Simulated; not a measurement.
**Sr3V2O8: do the settings matter for the field gradients?**

Cell: a structure deposited in the COD, its atoms then relaxed with PBE in this cell.

Space group R-3m:H (No. 166); a = 5.6214, c = 20.0997 Å, γ = 120.00°.

| site | Wyckoff | site symmetry | x | y | z |
| --- | --- | --- | --- | --- | --- |
| Sr1 | 3a | -3m | 0.0000 | 0.0000 | 0.0000 |
| Sr2 | 6c | 3m | 0.0000 | 0.0000 | 0.7981 |
| V | 6c | 3m | 0.0000 | 0.0000 | 0.5940 |
| O6 | 6c | 3m | 0.0000 | 0.0000 | 0.6785 |
| O8 | 18h | .m | 0.1665 | 0.8335 | 0.5652 |

One atom of each set is listed; the run and its k-mesh use a cell of 13 atoms with edges of 7.44, 7.44, 7.44 Å.

Reference run. All values are calculated (DFT, PBE, plane waves and PAW (field gradients read without the response of the frozen cores, which leaves them typically 4 to 6 % off), scalar-relativistic, 420 eV cutoff, Γ-centred 5×5×5 k-points, Fermi–Dirac smearing 0.02 eV), not measured.

Task: The input is changed as follows: `hamiltonian.hubbard`: not typed → {sites: [{species: V, l: d, u_eff: 6.0}], double_counting: fll}; `scf.convergence.dr2_threshold`: not typed → 0.0001. What happens to V_zz (10²¹ V/m²) and η?

Result: 

```json
{"site": "Sr1", "V_zz reference": "-11.59", "η reference": "0.00", "V_zz changed": "-11.86", "η changed": "0.00"}
{"site": "Sr2", "V_zz reference": "-9.83", "η reference": "0.00", "V_zz changed": "-9.85", "η changed": "0.00"}
{"site": "V", "V_zz reference": "-0.81", "η reference": "0.00", "V_zz changed": "-0.94", "η changed": "0.00"}
{"site": "O6", "V_zz reference": "0.78", "η reference": "0.00", "V_zz changed": "1.55", "η changed": "0.00"}
{"site": "O8", "V_zz reference": "-1.89", "η reference": "0.21", "V_zz changed": "-2.13", "η changed": "0.80"}
```

The largest change of V_zz is on O6, from 0.78 to 1.55. In per cent, |V_zz| changes by 0 to +2 on Sr, +16 on V, +13 to +99 on O (all sites that start above 0.5). Where |V_zz| stays above 0.1, η moves most on O8, from 0.21 to 0.80. New warnings: force scf threshold loose. In the changed run the SCF threshold is loose, so its values aren't converged ones.

On the reference run: Without spin–orbit coupling (the program notes it for Sr) the gradients can shift by some per cent, and by up to a factor of two, as the program warns. The database entry as given showed forces above 3 eV/Å or a pressure above 30 GPa, though relaxing it moves no atom far.

Cost: of two timed runs behind this (inputs of 13 atoms), the shorter took 13 s of wall time and the longer 53 s, on one thread of Intel Xeon 6975P-C (Granite Rapids). Launch command: `dft run input.yaml --threads 1 --pin off --max-ram 3072MiB --backend cpu --events-out ev --progress --plain --runs-dir out`. The hosts were shared, and the program was a development build.
